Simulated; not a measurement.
CuO (Tenorite): relaxation of cell and atoms with BLYP+D4

CuO (Tenorite):

```
CELL_PARAMETERS angstrom
2.34185 -1.71130 0.00000
2.34185 1.71130 0.00000
-0.85003 0.00000 5.05787
ATOMIC_POSITIONS crystal
Cu 0.50000 0.00000 0.50000
Cu 0.00000 0.50000 0.00000
O 0.41840 0.58160 0.75000
O 0.58160 0.41840 0.25000
```

```json
{"Program": "unnamed code", "Task": "relaxation of cell and atoms", "Functional": "BLYP", "Dispersion": "D4", "Potentials or basis": "built-in PAW", "Cutoff": "420 eV (not typed: the program's choice for these potentials)", "k mesh": "10 × 10 × 5", "Occupations": "fermi-dirac, width 0.05 eV", "Spin": "no spin polarisation"}
```

```
Relaxed volume                         : 11.02 Å³/atom
Relaxed cell                           : a = 2.919 Å, b = 2.919 Å, c = 5.175 Å, α = 90.01°, β = 90.01°, γ = 89.69°
Space group after relaxing (to 0.05 Å) : P4_2/mmc (No. 131)
Energy gained by relaxing              : 37.3 meV/atom
Ionic steps                            : 22
Pressure after relaxing                : 0.0 GPa
```

The path:
```tsv
step	energy change (eV)	largest force (eV/Å)	volume (Å³)
1	0.0000	0.2245	40.54
2	-0.0244	0.2168	41.45
3	-0.0514	0.0711	42.89
4	-0.0619	0.0380	42.98
5	-0.0670	0.0052	43.00
6	-0.0673	0.0005	42.96
7	-0.0672	0.0000	42.97
8	-0.1067	0.0010	42.97
9	-0.1225	0.0054	43.58
10	-0.1263	0.0014	43.87
11	-0.1266	0.0005	43.84
12	-0.1408	0.0015	43.84
13	-0.1448	0.0174	43.97
14	-0.1447	0.0057	44.08
15	-0.1449	0.0000	44.03
16	-0.1449	0.0001	44.04
17	-0.1478	0.0004	44.04
18	-0.1484	0.0003	44.07
19	-0.1484	0.0001	44.08
20	-0.1488	0.0001	44.08
21	-0.1489	0.0002	44.09
22	-0.1490	0.0002	44.09
```

Final structure:
```
Cu O
1.0
     2.06324   -2.05816    0.16047
     2.06324    2.05816    0.16047
    -0.40232    0.00000    5.15951
Cu O
2 2
Direct
  0.50000 0.00000 0.50000
  0.00000 0.50000 0.00000
  0.49994 0.50006 0.75000
  0.50006 0.49994 0.25000
```

Run time: 4.2 min on 2 threads of Intel(R) Xeon(R) Processor @ 2.50GHz (Skylake/Cascade Lake) (shared host), peak memory 0.46 GiB.

Caveat: the plane-wave basis is chosen anew once the cell has moved, so the energies of steps on either side of that aren't comparable; the pressure holds a Pulay correction of +0.8 GPa for the finite cutoff; the run has no spin polarisation; the PAW data sets come from PBE, with cores solved anew for the run's functional, which leaves a small shift of forces and pressure. Zero-point motion and thermal expansion aren't in these numbers.
